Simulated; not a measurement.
# Ti3C2: moving Ti off its site

Ti3C2, P6_3/mmc, a = 3.064 Å, c = 15.119 Å. The structure is a Materials Project entry; whether it is the stable form wasn't checked. The program: r2SCAN, PAW, 500 eV, Γ-centred 12×12×4 mesh on 10 atoms, Gaussian smearing 0.15 eV; no spin polarisation.

```yaml
crystal:
  lattice:
    - [3.06405, 0.00000, 0.00000]
    - [-1.53202, 2.65354, 0.00000]
    - [0.00000, 0.00000, 15.11852]
  atoms:
    - { symbol: Ti, position: [0.33333, 0.66667, 0.84420] }
    - { symbol: Ti, position: [0.66667, 0.33333, 0.34420] }
    - { symbol: Ti, position: [0.66667, 0.33333, 0.15580] }
    - { symbol: Ti, position: [0.33333, 0.66667, 0.65580] }
    - { symbol: Ti, position: [0.00000, 0.00000, 0.00000] }
    - { symbol: Ti, position: [0.00000, 0.00000, 0.50000] }
    - { symbol: C, position: [0.66667, 0.33333, 0.91416] }
    - { symbol: C, position: [0.33333, 0.66667, 0.41416] }
    - { symbol: C, position: [0.66667, 0.33333, 0.58584] }
    - { symbol: C, position: [0.33333, 0.66667, 0.08584] }
```

Atom 1 (Ti) moves by x along the unit vector (0.000, 0.000, 1.000), with its periodic images; all else is held. y is the free energy of the cell over the start, F the force along the path summed over the moved atoms.

```
 x (Å) y (meV) F (eV/Å)
-0.600   2395.3      6.89
-0.400   1176.9      5.25
-0.200    327.4      3.11
 0.000      0.0      0.00
 0.200    373.4     -3.78
 0.400        ?         ?
 0.600   3340.8    -10.39
```

**Question.** Fit y = c2 x² + c3 x³ + c4 x⁴ to the energies of the other rows, give the force constant, and predict energy and force of the missing row.

**Answer.** Least squares on the rows shown. y = 8548.6 x² + 2195.7 x³ − 1621.9 x⁴. The force constant is 2 c2 = 17.1 eV/Å² (for all images moving together, not for a lone atom). The force −dy/dx at the missing row is -7.48 eV/Å (computed -7.55). At x = 0.400 the fit asked for gives 1466.8 meV. The run gave 1508.5 meV, so the fit is 41.7 meV too low, 1.2 % of the span of the series, against an rms of 8.8 meV on the fitted rows. With a term in x⁵ added, a fit to the same known rows predicts 1526.9 meV, a smaller miss on the other side.

Time and hardware: 7 of the runs behind this (r2SCAN single point; inputs of 10 atoms) took 20 to 23 s of wall time each (median 21 s), on 2 threads of AMD EPYC 7R43 (Zen 3) or Intel Xeon 6975P-C (Granite Rapids). Launch command: `dft run input.yaml --threads 2 --pin off --max-ram 5120MiB --backend cpu --events-out ev --progress --plain --runs-dir out`. The hosts were shared, so the times are rough. The program was a development build.
